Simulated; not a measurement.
What is wrong with this input? (MnGa$_{4}$)

Intended: MnGa$_{4}$, r2SCAN, plane waves and PAW. The input:

```yaml
crystal:
  lattice:
    - [-2.77186439, 2.77186439, 2.77186439]
    - [2.77186439, -2.77186439, 2.77186439]
    - [2.77186439, 2.77186439, -2.77186439]
  atoms:
    - { symbol: Mn, position: [0.0, 0.0, 0.0], spin: 1.26 }
    - { symbol: Ga, position: [0.0, 0.0, 0.5] }
    - { symbol: Ga, position: [0.0, 0.5, 0.0] }
    - { symbol: Ga, position: [0.5, 0.0, 0.0] }
    - { symbol: Ga, position: [0.5, 0.5, 0.5] }
basis:
  ecutwfc: 500
kpoints:
  mp_grid: { grid: [10, 10, 10] }
hamiltonian:
  xc: optb88
scf:
  occupations: { method: gaussian, width: 0.1 }
output:
  forces: true
  stress: true
  eigenvalues: true
  populations: true
magnetization:
  spin_polarized: true
```

Command:

```bash
dft run input.yaml --threads 1 --pin off --max-ram 2560MiB --backend cpu --events-out ev --progress --plain --runs-dir out
```

From the log:

```text
Error: YAML parse error: error: line 17 column 7: hamiltonian.xc: unknown variant `optb88`, expected one of `lda`, `lda-pw`, `pw92`, `pbe`, `pbesol`, `rpbe`, `revpbe`, `blyp`, `pbe0`, `revpbe0`, `b3lyp`, `b3lyp5`, `hse06`, `wpbeh`, `hiss`, `lc_wpbe`, `cam_b3lyp`, `hf`, `r2scan`, `r2scanh`, `r2scan0`, `r2scan50`
  --> <input>:17:7
   |
15 |   mp_grid: { grid: [10, 10, 10] }
16 | hamiltonian:
17 |   xc: optb88
   |       ^ hamiltonian.xc: unknown variant `optb88`, expected one of `lda`, `lda-pw`, `pw92`, `pbe`, `pbesol`, `rpbe`, `revpbe`, `blyp`, `pbe0`, `revpbe0`, `b3lyp`, `b3lyp5`, `hse06`, `wpbeh`, `hiss`, `lc_wpbe`, `cam_b3lyp`, `hf`, `r2scan`, `r2scanh`, `r2scan0`, `r2scan50`
18 | scf:
19 |   occupations: { method: gaussian, width: 0.1 }
   |
```

Problem. What is wrong, and how is it cured?

Solution. The fault is a functional's name that the program doesn't know. The name isn't in the program's list. The cure is a listed name.

Mended input, as a difference (which also takes the starting moments of the reference run):

```diff
 crystal:
   atoms:
-    - { symbol: Mn, position: [0.0, 0.0, 0.0], spin: 1.26 }
+    - { symbol: Mn, position: [0.0, 0.0, 0.0], spin: 1.24 }
 hamiltonian:
-  xc: optb88
+  xc: r2scan
```

Result of the mended run: a pressure of 0.18 GPa, no gap, site moments (μB) Mn +1.14.

Time of the mended run: 95 s on 1 thread of Arm Neoverse V1, with other jobs on the host, peak memory 0.79 GiB.